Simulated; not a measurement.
Li2ZrN2 (P-3m1), clamped-ion strain scan

Computed with DFT PBEsol, scalar-relativistic, plane waves, PAW. Cutoff 420 eV, Γ-centred 9×9×6 k-points, Gaussian smearing of 0.05 eV. No spin polarisation. Energies are free energies at this smearing, counted from the undisturbed cell; pressure is positive in compression.

Zero of the scan (as given, not relaxed at this level; it stands at -2.8 GPa, and it needn't be the usual structure):

```
Li Zr N
1.0
     3.27831    0.00000    0.00000
    -1.63915    2.83910    0.00000
     0.00000    0.00000    5.43381
Li Zr N
2 1 2
Cartesian
  1.6392 0.9464 2.0843
  0.0000 1.8927 3.3495
  0.0000 0.0000 0.0000
  1.6392 0.9464 4.2215
  0.0000 1.8927 1.2123
```

The cell is strained by ε times the Voigt pattern (1, -1, 0, 0, 0, 0) (xx, yy, zz, yz, xz, xy; engineering shear) with fractional coordinates fixed.

Over the sampled range (-0.1500 to 0.1500), is the undisturbed cell the lowest point?

Yes, every other sampled point lies higher.

Which end lies higher in energy, -0.1500 or +0.1500?

-0.1500: 437.0 against 384.4.

Does the gap on the k-mesh survive along the scan?

It is 1.71 eV at the start and reads zero at ε = -0.1500. Where the gap reads zero the k-mesh, chosen for the insulator, is on the coarse side.

The scan:

| ε | ΔE (meV/atom) |
| --- | --- |
| -0.1500 | 437.0 |
| -0.1125 | 241.8 |
| -0.0750 | 105.4 |
| -0.0375 | 25.9 |
| 0.0000 | 0.0 |
| 0.0375 | 25.0 |
| 0.0750 | 98.6 |
| 0.1125 | 218.9 |
| 0.1312 | 295.8 |
| 0.1500 | 384.4 |

Time and hardware: 10 of the runs behind this (PBEsol single point; inputs of 5 atoms) needed 1.6 to 4.2 s of wall time each (median 3.6 s), on one thread (processor not recorded). Launch command: `dft run input.yaml --threads 1 --pin off --max-ram 1228MiB --backend cpu --events-out ev --progress --plain --runs-dir out`. The program was a development build.
